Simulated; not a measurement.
# ZrPbO3 (Pm-3m): a series of runs

Aim: see how the results for ZrPbO3 move with the level of theory and the settings. Levels: r2SCAN, r2SCAN+D3(BJ), r2SCAN+D3(BJ)-ATM. Tasks: relaxation of cell and atoms.

Program: an electronic-structure code. These are calculated values, not measurements. Logs are shortened: lines on timing, memory, paths and dates and some standing lists are left out, and cuts for length are marked.

## Step 1: The structure

Symmetry: Pm-3m, No. 221, cubic system. The conventional cell has a = 4.209 Å, b = 4.209 Å, c = 4.209 Å, α = 90.00°, β = 90.00°, γ = 90.00°. Pb (site symmetry m-3m) has 12 O at 2.98 Å as nearest neighbours. Zr (site symmetry m-3m) has 6 O at 2.10 Å as nearest neighbours. O (site symmetry 4/mmm) is surrounded by 2 Zr at 2.10 Å.

The cell is a database's computed one.

## Step 2: Relaxation of cell and atoms, r2SCAN

The input, input.yaml:

```yaml
crystal:
  lattice:
    - [4.208933, 0.0, 0.0]
    - [0.0, 4.208933, 0.0]
    - [0.0, 0.0, 4.208933]
  atoms:
    - { symbol: Pb, position: [0.5, 0.5, 0.5] }
    - { symbol: Zr, position: [0.0, 0.0, 0.0] }
    - { symbol: O, position: [0.0, 0.5, 0.0] }
    - { symbol: O, position: [0.0, 0.0, 0.5] }
    - { symbol: O, position: [0.5, 0.0, 0.0] }
hamiltonian:
  xc: r2scan
  pseudopotentials: { kind: paw }
kpoints:
  mp_grid: { grid: [6, 6, 6] }
scf:
  occupations: { method: fermi_dirac, width: 0.05 }
output:
  forces: true
  stress: true
  eigenvalues: true
relax:
  f_tol: 0.01
  max_steps: 40
  cell: { stress_tol: 0.05 }
```

Potentials or basis: built-in PAW.

On the command line:

```console
> dft run input.yaml --threads 2 --pin off --max-ram 5632MiB --backend cpu --events-out ev --progress --plain --runs-dir out
```

The log of the run:

```text
Warning: RAYON_NUM_THREADS=2 ignored (pool sized by the plan → 2); use --threads N
Engine: dft, aarch64-unknown-linux-gnu
Pseudopotentials: kind: paw
Pseudopotential: Pb, paw, valence charge 14, recommended cutoff 500 eV (meta_gga), Pb.paw
Pseudopotential: Zr, paw, valence charge 12, recommended cutoff 500 eV (meta_gga), Zr.paw
Pseudopotential: O, paw, valence charge 6, recommended cutoff 500 eV (meta_gga), O.paw
Functional definition: r2SCAN
  parameter k0 = 0.174
  parameter k1 = 0.065
  parameter a1 = 4.9479
  exchange = r2scan_x(k0 = k0, k1 = k1, a1 = a1)
  correlation = r2scan_c
Crystal: 5 atoms, lattice volume = 74.562 Å³
Basis set: ecut = 500 eV, 1863 PW (Γ), exchange–correlation on 128×128×128 points (64 copies of the dense FFT grid, shifted against one another)
Bands: 27, of which v1, the nominal top of the filled ones, is band 22 counted from 1 (21 counted from 0)
Symmetry: 48 space group operations
Space group: Pm-3m (ITA 221), of the structure as read, at distance tolerance 4.2e-5 Å
k-points: 20 of 216
Non-local potential: Pb, projectors of the file, l = 0: 2, l = 1: 2, l = 2: 2, l = 3: 2
Non-local potential: Zr, projectors of the file, l = 0: 3, l = 1: 2, l = 2: 2, l = 3: 2
Non-local potential: O, projectors of the file, l = 0: 2, l = 1: 2, l = 2: 1
PAW form: soft (Blöchl's): semilocal exchange-correlation on the pseudo side does not see the compensation charge
PAW frozen core: Pb, regenerated for the run's functional (the file was generated under x = pbe(κ = 0.804, μ = 0.2195149727645171), c = pbe(β = 0.06672455060314922))
PAW frozen core: Zr, regenerated for the run's functional (the file was generated under x = pbe(κ = 0.804, μ = 0.2195149727645171), c = pbe(β = 0.06672455060314922))
PAW frozen core: O, regenerated for the run's functional (the file was generated under x = pbe(κ = 0.804, μ = 0.2195149727645171), c = pbe(β = 0.06672455060314922))
PAW one-centre angular grid: Pb, 590 points (default); XC on 160 Gauss nodes
PAW one-centre angular grid: Zr, 590 points (default); XC on 160 Gauss nodes
PAW one-centre angular grid: O, 302 points (default); XC on 160 Gauss nodes
Initial density: superposition of atomic densities (neutral atoms: chi_scale 0, normalization atom), corrected by the library's trained network
Initial wavefunctions: pseudopotential atomic-orbital guess
Functional: x = r2scan, c = r2scan; τ floored in thin density (d = 2e-4 eV/Å³)
SCF iter   1: F=—  HF=-17827.015868 eV  |F-HF|=—  |Δ(HF+E_count)|=         —  Δρ=1.21e-2  dr2=1.32e-1  dr2_τ=2.07e-1  ethr=1.77e-3  ⟨swp⟩=6.3  Hψ=2353  notcnv=0
preconditioner: auto → Resta (q_TF=auto, 2.499 Å⁻¹)  ε∞=3.8  [insulator: Δε(μ)=2.932 eV  Ē_g=16.561 eV  σ=0.050 eV  W_gap=1.00  n_scr=18 (ndim 8)  ℏωp=27.9 eV  f_vac=0.000  D(μ)=0.00/eV (n_scr^D=0)  ε∞_Penn≈3.8]
SCF iter   2: F=—  HF=-17827.057533 eV  |F-HF|=—  |Δ(HF+E_count)|=   4.17e-2  Δρ=5.86e-3  dr2=1.04e-2  dr2_τ=5.11e-3  ethr=3.00e-4  ⟨swp⟩=2.6  Hψ=1119  notcnv=0  defer=20
SCF iter   3: F=—  HF=-17827.056816 eV  |F-HF|=—  |Δ(HF+E_count)|=   7.17e-4  Δρ=2.46e-3  dr2=3.10e-3  dr2_τ=2.46e-4  ethr=2.37e-5  ⟨swp⟩=2.8  Hψ=956  notcnv=0  defer=20
SCF iter   4: F=—  HF=-17827.056431 eV  |F-HF|=—  |Δ(HF+E_count)|=   3.85e-4  Δρ=4.61e-4  dr2=1.00e-4  dr2_τ=1.36e-5  ethr=7.06e-6  ⟨swp⟩=2.6  Hψ=923  notcnv=0  defer=20
SCF iter   5: F=—  HF=-17827.056458 eV  |F-HF|=—  |Δ(HF+E_count)|=   2.68e-5  Δρ=9.50e-5  dr2=6.86e-6  dr2_τ=6.71e-7  ethr=2.27e-7  ⟨swp⟩=2.5  Hψ=987  notcnv=0  defer=20
SCF iter   6: F=—  HF=-17827.056460 eV  |F-HF|=—  |Δ(HF+E_count)|=   1.71e-6  Δρ=2.30e-5  dr2=3.87e-7  dr2_τ=4.92e-8  ethr=1.56e-8  ⟨swp⟩=2.0  Hψ=856  notcnv=0  defer=20
SCF iter   7: F=-17827.056460 eV  HF=-17827.056460 eV  |F-HF|=3.00e-8  |Δ(HF+E_count)|=   1.96e-8  Δρ=8.20e-6  dr2=5.28e-8  dr2_τ=2.02e-9  ethr=2.27e-10  ⟨swp⟩=9.2  Hψ=2236  notcnv=0
SCF 1 converged in 7 iterations: F = -17827.056460 eV  dr2 = 5.28e-8
relax step   1: F+E_penalty+E_count = -17827.05645966 eV  Δ(F+E_penalty+E_count) = +0.000e0 eV  max|allowed force component| = 1.132e-29 eV/Å  Δτ_max = 0.0000 Å  P = -5.589 GPa  Ω = 74.562 Å³  (7 SCF iters, dr2 threshold 1.00e-7 eV, accepted)
Crystal: 5 atoms, lattice volume = 70.638 Å³
Basis set: ecut = 500 eV, 1791 PW (Γ), exchange–correlation on 128×128×128 points (64 copies of the dense FFT grid, shifted against one another)
[... 28 lines left out ...]
SCF iter   2: F=—  HF=-17827.104340 eV  |F-HF|=—  |Δ(HF+E_count)|=   4.44e-5  Δρ=5.45e-5  dr2=2.97e-6  dr2_τ=1.05e-7  ethr=2.61e-8  ⟨swp⟩=2.0  Hψ=900  notcnv=0
SCF iter   3: F=-17827.104339 eV  HF=-17827.104339 eV  |F-HF|=2.91e-9  |Δ(HF+E_count)|=   8.06e-7  Δρ=1.23e-5  dr2=6.94e-8  dr2_τ=9.52e-9  ethr=2.03e-10  ⟨swp⟩=3.1  Hψ=2335  notcnv=0
SCF 4 converged in 3 iterations: F = -17827.104339 eV  dr2 = 6.94e-8
relax step   4: F+E_penalty+E_count = -17827.10433930 eV  Δ(F+E_penalty+E_count) = -8.254e-5 eV  max|allowed force component| = 4.656e-29 eV/Å  Δτ_max = 0.0000 Å  P = -0.007 GPa  Ω = 71.968 Å³  energy of the carried Pulay correction = +1.148e-3 eV  (3 SCF iters, dr2 threshold 8.92e-8 eV, accepted)
Initial wavefunctions: pseudopotential atomic-orbital guess (no wavefunctions were taken with the density)
iter 1 solved again at ethr=4.43e-8 eV; its pass at ethr=3.10e-3 eV (dr2=1.95e-5 eV) is discarded
SCF iter   1: F=—  HF=-17827.103247 eV  |F-HF|=—  |Δ(HF+E_count)|=         —  Δρ=9.78e-5  dr2=7.02e-7  dr2_τ=3.95e-6  ethr=4.43e-8  ⟨swp⟩=3.5  Hψ=3970  notcnv=0
preconditioner: auto → Resta (q_TF=auto, 2.513 Å⁻¹)  ε∞=3.9  [insulator: Δε(μ)=2.851 eV  Ē_g=16.622 eV  σ=0.050 eV  W_gap=1.00  n_scr=18 (ndim 8)  ℏωp=28.4 eV  f_vac=0.000  D(μ)=0.00/eV (n_scr^D=0)  ε∞_Penn≈3.9]
SCF iter   2: F=—  HF=-17827.103247 eV  |F-HF|=—  |Δ(HF+E_count)|=   2.76e-7  Δρ=5.12e-5  dr2=2.05e-7  dr2_τ=2.53e-7  ethr=1.60e-9  ⟨swp⟩=2.4  Hψ=880  notcnv=0
SCF iter   3: F=—  HF=-17827.103247 eV  |F-HF|=—  |Δ(HF+E_count)|=   3.24e-7  Δρ=5.66e-6  dr2=1.89e-8  dr2_τ=3.23e-9  ethr=4.65e-10  ⟨swp⟩=2.0  Hψ=917  notcnv=0
SCF iter   4: F=—  HF=-17827.103247 eV  |F-HF|=—  |Δ(HF+E_count)|=   3.81e-9  Δρ=1.22e-6  dr2=8.15e-10  dr2_τ=1.38e-10  ethr=4.29e-11  ⟨swp⟩=2.0  Hψ=713  notcnv=0
SCF iter   5: F=—  HF=-17827.103247 eV  |F-HF|=—  |Δ(HF+E_count)|=  1.96e-10  Δρ=3.21e-7  dr2=5.21e-11  dr2_τ=1.06e-11  ethr=1.85e-12  ⟨swp⟩=2.0  Hψ=972  notcnv=0
SCF iter   6: F=-17827.103247 eV  HF=-17827.103247 eV  |F-HF|=7.28e-12  |Δ(HF+E_count)|=  3.64e-12  Δρ=1.32e-7  dr2=8.99e-12  dr2_τ=9.70e-13  ethr=1.00e-12  ⟨swp⟩=4.1  Hψ=1611  notcnv=0
SCF 5 converged in 6 iterations: F = -17827.103247 eV  dr2 = 8.99e-12
relax step   5: F+E_penalty+E_count = -17827.10324734 eV  Δ(F+E_penalty+E_count) = +1.092e-3 eV  max|allowed force component| = 2.952e-29 eV/Å  Δτ_max = 0.0000 Å  P = +0.001 GPa  Ω = 71.968 Å³  stress off target by 7.14e-4 GPa  SCF on the basis re-selected at this cell (its energy is not comparable with the rows above)  (6 SCF iters)
basis re-selected at this cell: Δ(F+E_penalty+E_count) = +1.092e-3 eV, ΔP = +0.007 GPa vs the last step (what re-selecting the basis moved, of the pressure what is left beyond the Pulay correction that the steps carried, after the strain that the cell walked since its last selection, with what the two solves' SCF thresholds leave and, on support functions, any second-order correction that the steps lacked; it is no measure of the basis error at this ecutwfc). This SCF's stress stands 7.14e-4 GPa from its target on what of the cell is left free (relax.cell.stress_tol is 5.00e-2 GPa) and its largest allowed force component is 2.95e-29 eV/Å (relax.f_tol is 1.00e-2 eV/Å): within both
SCF converged after 6 iterations
Free energy (F): -17827.103247 eV
Harris-Foulkes:  -17827.103247 eV  (|F-HF|=7.28e-12)
Internal energy: -17827.103247 eV  (E = F + TS)
E sigma→0 (E₀):  -17827.103247 eV
Fermi energy:    10.747780 eV
--- Per-component energies (eV) ---
  E_band       = -157.024252
  E_kinetic    = 1149.302725
  E_local      = -2513.450360  (includes V_loc(G=0)·N_el)
  E_nonlocal   = 567.438733
  E_hartree    = 899.326132
  E_xc         = -587.976279
  E_vxc        = -677.878443  (∫ρ·V_xc dr)
  E_paw        = -13878.170095  (= ΣΔE_a)
  E_vpaw       = -524.526419  (= ΣTr[D̂ρ^β])
  E_aug_tail   = 0.002862  (compensation charges beyond the density's cutoff)
  E_vtau       = 43.434371  (kinetic-family band-sum trace: ∫τ·v_τ [+ j·A + Jᵃ·Aᵃ] dr)
  E_ewald      = -3464.281902
  E_core_change = 0.704938  (= ΣΔE_core)
  E_smearing   = -0.000000  (= −TS)
  E_closure    = 0.000000  (closes the sum)
  Σ components = -17827.103247   (vs F -17827.103247, Δ=0.00e0)
--- Forces (eV/Å), atoms counted from 1 ---
  atom   1  Pb     0.00000000     0.00000000    -0.00000000
  atom   2  Zr     0.00000000     0.00000000     0.00000000
  atom   3  O      0.00000000     0.00000000     0.00000000
  atom   4  O     -0.00000000     0.00000000    -0.00000000
  atom   5  O      0.00000000    -0.00000000     0.00000000
  max |Σ_I F_I| component: 4.17e-29 eV/Å
--- Stress (GPa, compression-positive) ---
        0.000714      -0.000000      -0.000000
       -0.000000       0.000714      -0.000000
       -0.000000      -0.000000       0.000714
  P = ⅓ Tr σ = 0.0007 GPa (0.007 kbar)
--- Band table (eV; the first three rows and the last of 20) ---
  k-point 0: bands = ["-39.1496", "-16.6086", "-16.6086", "-16.6086", "-8.4540", "-8.0435", "-8.0435", "-7.0391", "-7.0391", "-7.0391", "-6.9497", "-6.9497", "3.0805", "6.7694", "6.7694", "6.7694", "8.2466", "8.2466", "8.2466", "8.8308", "8.8308", "8.8308", "13.5278", "13.5278", "13.5278", "16.2284", "16.2284"]
  k-point 1: bands = ["-39.1486", "-16.6926", "-16.6069", "-16.6069", "-8.3525", "-8.0144", "-7.8578", "-7.0437", "-7.0437", "-7.0387", "-6.9812", "-6.9283", "2.8414", "6.7995", "6.7995", "6.8953", "8.0788", "8.0788", "8.1870", "8.2669", "8.7915", "8.7915", "13.5390", "14.0193", "14.0193", "14.9269", "16.0906"]
  k-point 2: bands = ["-39.1466", "-16.8514", "-16.6034", "-16.6034", "-8.2435", "-7.9501", "-7.4233", "-7.0528", "-7.0528", "-7.0504", "-7.0378", "-6.8257", "2.4473", "5.9925", "6.8245", "6.8245", "7.8021", "7.8021", "8.0724", "8.6418", "8.7833", "8.7833", "13.0878", "13.5618", "14.7506", "14.7506", "16.0848"]
  k-point 19: bands = ["-39.1377", "-16.9085", "-16.9085", "-16.9085", "-7.3874", "-7.3874", "-7.3874", "-7.0144", "-7.0144", "-6.4772", "-6.4772", "-6.4772", "3.3672", "4.7843", "4.7843", "4.7843", "5.3045", "5.3045", "5.7580", "9.2546", "9.2546", "9.2546", "15.4294", "15.4294", "15.4294", "17.0258", "17.0258"]
--- Relaxed structure (4 steps of the walk, 4 accepted, 1 SCFs on fresh bases) ---
  F+E_penalty+E_count = -17827.10324734 eV   max|allowed force component| = 2.952e-29 eV/Å   (the final SCF, on the basis selected at the relaxed cell)
  cell:  # Å, volume = 71.9680 Å³
    - [4.15955033230808, 1.2638915260041233e-34, -1.2839532962581576e-34]
    - [1.2638915260041233e-34, 4.15955033230808, -1.2839532962581572e-34]
    - [-5.135813185032629e-34, -1.2839532962581572e-34, 4.15955033230808]
  atoms:
    - { symbol: Pb, position: [0.5, 0.5, 0.5] }
    - { symbol: Zr, position: [-1.1439537912323014e-36, 2.097248616607454e-36, -1.4299422386186597e-36] }
    - { symbol: O, position: [-4.957133094038294e-36, 0.5, -4.766474128530033e-37] }
    - { symbol: O, position: [-8.770312397017683e-36, 2.5738960294521346e-36, 0.5] }
    - { symbol: O, position: [0.5, 2.5738960293862376e-36, -4.766474128599364e-37] }
```

It took 16 s on 2 threads of Arm Neoverse V1, shared host; peak memory 0.52 GiB.

Results:

```
Free energy                            : -17827.1032 eV
Relaxed volume                         : 14.39 Å³/atom
Relaxed cell                           : a = 4.160 Å, b = 4.160 Å, c = 4.160 Å, α = 90.00°, β = 90.00°, γ = 90.00°
Space group after relaxing (to 0.05 Å) : Pm-3m (No. 221)
Energy gained by relaxing              : 9.4 meV/atom
Ionic steps                            : 5
Pressure after relaxing                : 0.0 GPa
Band gap on the k mesh                 : 2.85 eV, indirect (least direct gap 2.88 eV)
```

The path:
| step | energy change (eV) | largest force (eV/Å) | volume (Å³) |
| --- | --- | --- | --- |
| 1 | 0.0000 | 0.0000 | 74.56 |
| 2 | -0.0350 | 0.0000 | 70.64 |
| 3 | -0.0478 | 0.0000 | 72.05 |
| 4 | -0.0479 | 0.0000 | 71.97 |
| 5 | -0.0468 | 0.0000 | 71.97 |

Final structure:
```cif
data_structure
_symmetry_space_group_name_H-M 'P 1'
_symmetry_Int_Tables_number 1
_cell_length_a 4.1596
_cell_length_b 4.1596
_cell_length_c 4.1596
_cell_angle_alpha 90.000
_cell_angle_beta 90.000
_cell_angle_gamma 90.000
_cell_volume 71.97
loop_
_atom_site_label
_atom_site_type_symbol
_atom_site_fract_x
_atom_site_fract_y
_atom_site_fract_z
_atom_site_occupancy
Pb1 Pb 0.50000 0.50000 0.50000 1
Zr1 Zr 0.00000 0.00000 0.00000 1
O1 O 0.00000 0.50000 0.00000 1
O2 O 0.00000 0.00000 0.50000 1
O3 O 0.50000 0.00000 0.00000 1
```

Caveat: the plane-wave basis is chosen anew once the cell has moved, so the energies of steps on either side of that aren't comparable; spin-orbit coupling is left out, which as a rule narrows the gap of such compounds by several tenths of an eV; the PAW data sets come from PBE, with cores solved anew for the run's functional, which leaves a small shift of forces and pressure.

(Part 1 of 2 ends here.)
